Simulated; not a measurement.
Runs of the program on LaTe. The structure is cubic, space group Fm-3m (No. 225). The conventional cell has a = 6.436 Å, b = 6.436 Å, c = 6.436 Å, α = 90.00°, β = 90.00°, γ = 90.00°. La (site symmetry m-3m) is surrounded by 6 Te at 3.22 Å. Around Te (site symmetry m-3m) lie 6 La at 3.22 Å.

```tsv
level	spin	U	hubbard projectors	double counting	gap on the mesh (eV)	pressure (GPa)
PBEsol	off	-	-	-	none	-1.2
LDA+U	off	La f U = 8 eV	ortho-atomic (the default)	fll (the default)	none	-1.3
LDA	off	-	-	-	none	(b)
PBEsol	SOC, no magnetisation	-	-	-	none	-1.2
LDA+U	off	La f U = 3 eV	ortho-atomic (the default)	fll (the default)	none	-2.1
LDA+U	off	La f U = 5 eV	ortho-atomic (the default)	fll (the default)	none	(a)
LDA+U	off	La f U = 1 eV	ortho-atomic (the default)	fll (the default)	none	-2.4
LDA+U	off	La f U = 2 eV	ortho-atomic (the default)	fll (the default)	none	-2.3
```

Alike in all rows: task band structure; potentials or basis built-in PAW; cell as given; k mesh 7 × 7 × 7; cutoff (eV) 420; smearing fermi-dirac 0.05 eV.

**Question.** Fill in the values left out.

**Answer.** (a) -1.8; (b) -2.5.

Caveats: the PAW data sets come from PBE, with cores solved anew for the run's functional, which leaves a small shift of forces and pressure; spin-orbit coupling is left out, which moves the levels of the heavy elements (some runs); the magnetic or orbital state may not be the lowest (some runs); U without spin polarisation on a metal has little footing (some runs); the U is typed as a test and isn't derived for this compound (some runs).

A k mesh can miss the band edges, and rows without SOC leave out spin-orbit coupling on La, Te.

A gap of «none» marks a metal or a gap under the smearing width.

Wall-clock times with 2 atoms in the input: LDA+U band structure (5 runs), 3.5 to 3.9 s each; LDA band structure, 3.7 s; PBEsol band structure, 4 s; PBEsol band structure with spin-orbit coupling, 28 s. They ran on 2 threads of Arm Neoverse V2. Launch command: `dft run input.yaml --threads 2 --pin off --max-ram 5632MiB --backend cpu --events-out ev --progress --plain --runs-dir out`. Each time covers all that its run computed. The hosts were shared, and the program was a development build.
